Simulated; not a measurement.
# Li3Sb: further runs on the relaxed cell

One table from this session's results is given with a row withheld; the runs are named, their logs left out.

Computed with an electronic-structure code (DFT LDA, scalar-relativistic, plane waves, PAW, unless a step's input says otherwise).

2 further runs of the same task are left out: 2 set aside as unsound or not needed.

### The system as given

It takes space group Fm-3m (No. 225, cubic). Conventional cell: a = 6.381 Å, b = 6.381 Å, c = 6.381 Å, α = 90.00°, β = 90.00°, γ = 90.00°. Li (site symmetry -43m) has 4 Li at 2.76 Å and 4 Sb at 2.76 Å as nearest neighbours. Li (site symmetry m-3m) is surrounded by 8 Li at 2.76 Å. Sb (site symmetry m-3m) is surrounded by 8 Li at 2.76 Å.

As a file:

```
Li Sb
1.0
     0.00000    3.19040    3.19040
     3.19040    0.00000    3.19040
     3.19040    3.19040    0.00000
Li Sb
3 1
Direct
  0.25000 0.25000 0.25000
  0.75000 0.75000 0.75000
  0.50000 0.50000 0.50000
  0.00000 0.00000 0.00000
```

It is the result of an earlier relaxation at this level (volume 16.24 Å³/atom; gap on the mesh: 0.78 eV).

The first run:

Contents of input.yaml:

```yaml
crystal:
  lattice:
    - [0.0, 3.1903957377, 3.1903957377]
    - [3.1903957377, 0.0, 3.1903957377]
    - [3.1903957377, 3.1903957377, 0.0]
  atoms:
    - { symbol: Li, position: [0.25, 0.25, 0.25] }
    - { symbol: Li, position: [0.75, 0.75, 0.75] }
    - { symbol: Li, position: [0.5, 0.5, 0.5] }
    - { symbol: Sb, position: [0.0, 0.0, 0.0] }
basis:
  ecutwfc: 420
kpoints:
  mp_grid: { grid: [8, 8, 8] }
  band_path:
    path:
      - [[0.0, 0.0, 0.0], [0.5, 0.0, 0.5], [0.625, 0.25, 0.625]]
      - [[0.375, 0.375, 0.75], [0.0, 0.0, 0.0], [0.5, 0.5, 0.5], [0.5, 0.25, 0.75], [0.5, 0.0, 0.5]]
    npoints: 14
hamiltonian:
  xc: lda
scf:
  occupations: { method: gaussian, width: 0.02 }
  n_extra_bands: 10
output:
  forces: true
  stress: true
  eigenvalues: true
  populations: true
  dos: { projected: true, de: 0.02, nscf_kmesh: { grid: [12, 12, 12] } }
  bader: true
  write_density: true
  write_potential: true
  elf: true
  volumetric_format: npy
```

Started as:

```
$ dft run input.yaml --threads 1 --pin off --max-ram 2560MiB --backend cpu --events-out ev --progress --plain --runs-dir out
```

Steps of the session up to this table: Bands, states and charges; Seeking the band edges over the whole zone; Eigenvalues a small step from each edge; The cell as listed, for comparison; Dielectric function, independent particles; Volume × 0.97; The cell scaled to 1.03 of its volume; The cell scaled to 0.94 of its volume; Point at V/V0 = 1.06; Point at V/V0 = 0.91; Point at V/V0 = 1.10; Point at V/V0 = 0.88.

One table of the session follows, with a row left open; its other results are not shown here.

It belongs to the step «Equation of state». 

| volume (Å³/atom) | energy above the lowest point (meV/atom) | pressure (GPa) | gap on the mesh (eV) |
| --- | --- | --- | --- |
| 14.288 | 33.1 | 6.05 | 0.86 |
| 14.776 | ? | ? | ? |
| 15.263 | 7.4 | 2.58 | 0.82 |
| 15.750 | 1.8 | 1.19 | 0.80 |
| 16.237 | 0.0 | 0.00 | 0.78 |
| 16.724 | 1.6 | -1.04 | 0.76 |
| 17.211 | 6.2 | -1.93 | 0.75 |
| 17.861 | 16.1 | -2.94 | 0.73 |

Q: Estimate the row for volume (Å³/atom) = 14.776 from the others.

Worked estimate for «energy above the lowest point (meV/atom)». A straight line through the neighbours (14.288, 33.1) and (15.263, 7.4) gives 33.1 + (7.4 − 33.1) × (14.776 − 14.288) / (15.263 − 14.288) = 20.2; a parabola fitted to 3 rows on both sides gives 17.8.

**Answer.** energy above the lowest point (meV/atom): 17.7; pressure (GPa): 4.18; gap on the mesh (eV): 0.84. In «energy above the lowest point (meV/atom)» the line misses by +2.5 and the parabola by +0.1.

To keep in mind: The absorption edge (2.8 eV along x) is to be set beside the least direct gap on the SCF mesh, 2.74 eV; the indirect gap of 0.78 eV gives no absorption without phonons.

Timing: 13 of the runs behind this (inputs of 4 atoms) took 5.3 s to 1.8 min of wall time each (median 8.3 s), on one thread of AMD EPYC (Zen 3) or Intel Xeon at 2.5 GHz (Skylake/Cascade Lake). For example: LDA single point (9 runs), 5.3 to 95 s each; LDA cell relaxation, 16 s. Each time covers all that its run computed. The hosts were shared, and the program was a development build.
